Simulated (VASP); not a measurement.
Here is a VASP 6.6.1 calculation.

File INCAR:

```
SYSTEM = KBH4
ALGO = Fast
EDIFF = 1E-6
ENCUT = 520
GGA = PE
ISIF = 2
ISMEAR = 0
IVDW = 12
LASPH = .TRUE.
LCHARG = .TRUE.
LELF = .TRUE.
LREAL = .FALSE.
LVHAR = .TRUE.
LWAVE = .FALSE.
NBANDS = 17
NELM = 100
PREC = Accurate
SIGMA = 0.05
```

File KPOINTS:

```
k-points
0
G
  6 6 6
  0 0 0
```

File POSCAR:

```
KBH4
1.0
   -0.0319981905      3.2800840893      3.3342761015
    3.2872180905      0.0740262327      3.2282516783
    3.3738571972      3.2606987728     -0.0126128741
K B H
1 1 4
Direct
    0.0010331828     -0.0013482080     -0.0004883634
    0.5001932430      0.4996392596      0.5002654764
    0.6072240006      0.6117957323      0.6032143678
    0.1818584289      0.6098259072      0.6014083684
    0.6003304453      0.6121175969      0.1795143737
    0.6093606994      0.1679697119      0.6160857772
```

Potentials or basis: VASP PAW PBE potentials, release 64 (K_sv, B, H).

Launch:

```bash
$ cat potpaw_PBE.64/K_sv/POTCAR potpaw_PBE.64/B/POTCAR potpaw_PBE.64/H/POTCAR > POTCAR
$ mpirun -np 1 vasp_std > vasp.out
```

Estimate the largest force.

0.012 eV/Å.

Predict the band gap on the k mesh.

6.01 eV, indirect (least direct gap 6.28 eV).

Forces on the atoms (eV/Å):
```
K    0.001  0.001 -0.002
B    0.001 -0.003  0.000
H    0.005  0.007  0.005
H    0.004 -0.006 -0.003
H   -0.003 -0.004  0.006
H   -0.008  0.005 -0.006
```

A k mesh can miss the band edges. Expect the measured gap to be larger: semilocal functionals such as PBE lack the derivative discontinuity.

The PBE+D3(BJ) single point behind this (6 atoms in its input) took 3.3 min of wall time on one MPI rank of Intel Xeon Platinum 8375C (Ice Lake). The host was shared with other jobs.
